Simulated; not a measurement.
A table of calculated Cs-133 parameters

The numbers come from a DFT calculation (r2SCAN, plane waves and PAW, scalar-relativistic, 500 eV cutoff). Q = -3.430 mb (Pyykkö 2018), I = 7/2. The cells come from the COD and the Materials Project (computed, not necessarily observed phases), with the atoms as given or relaxed (PBE, cell held). Forces reach 0.5 eV/Å in them. Spin–orbit coupling is left out, which moves gradients at and beside heavy atoms (Bi, Cs, Hg, Pb, Tl) by some per cent and at some sites by far more. At most two sites a crystal are listed; metals, magnetic cells and gradients under 0.03 × 10²¹ V/m² (0.12 where the gap is under 1 eV) that symmetry doesn't force to zero are left out, and those under about 0.1 are uncertain even in sign.

```tsv
crystal	space group	first shell of Cs	C_Q (MHz)	η
Cs2HgSe2	Pbam	6 Se at 3.65–3.72 Å; also 1 Cs at 3.89 Å	-0.646	0.28
CsPbBr3	Pnma	8 Br at 3.61–3.98 Å	0.197	0.91
Cs3Ag9Sb4S12	I-4	8 S at 3.58–3.75 Å; also 2 Cs at 3.93–4.18 Å	-0.227	0.47
Cs3CdBr5	I4/mcm	8 Br at 3.56–3.83 Å	0.514	0.12
Cs3Ag9Sb4S12	I-4	8 S at 3.61–3.70 Å; also 2 Cs at 3.93 Å	-0.638	0.00
CsSnI3	Pnma	9 I at 3.86–4.08 Å	-0.264	0.88
Cs3CdBr5	I4/mcm	10 Br at 3.99–4.00 Å	0.191	0.00
Cs2S5	P2_12_12_1	10 S at 3.47–3.91 Å; also 2 Cs at 4.17–4.34 Å, 2 S at 4.30–4.40 Å	0.364	0.96
Cs2AgBiBr6	Fm-3m	12 Br at 3.97 Å	0	–
Cs3Tl2Cl9	R-3c	12 Cl at 3.66–3.83 Å	-0.106	0.59
Cs2S5	P2_12_12_1	13 S at 3.53–4.54 Å; also 4 Cs at 4.17–4.34 Å, 1 S at 5.09 Å	-0.290	0.77
```

By the number of first neighbours, |C_Q| spans 0.20 to 0.64 MHz with 8, 0.19 to 0.36 MHz with 10, 0 to 0.11 MHz with 12.

Where η is near 1 the sign of C_Q means little.

The crystals are a selection from a larger pool of database entries, not a random sample of it.

Cost: 8 timed runs behind this (inputs of 10 to 28 atoms) took 77 s to 12 min of wall time each (median 4.6 min), on 1 to 2 threads of various Arm Neoverse and Intel Xeon processors. Launch command of the longest: `dft run input.yaml --threads 2 --pin off --max-ram 5120MiB --backend cpu --events-out ev --progress --plain --runs-dir out`. The hosts were shared, and the program was a development build.
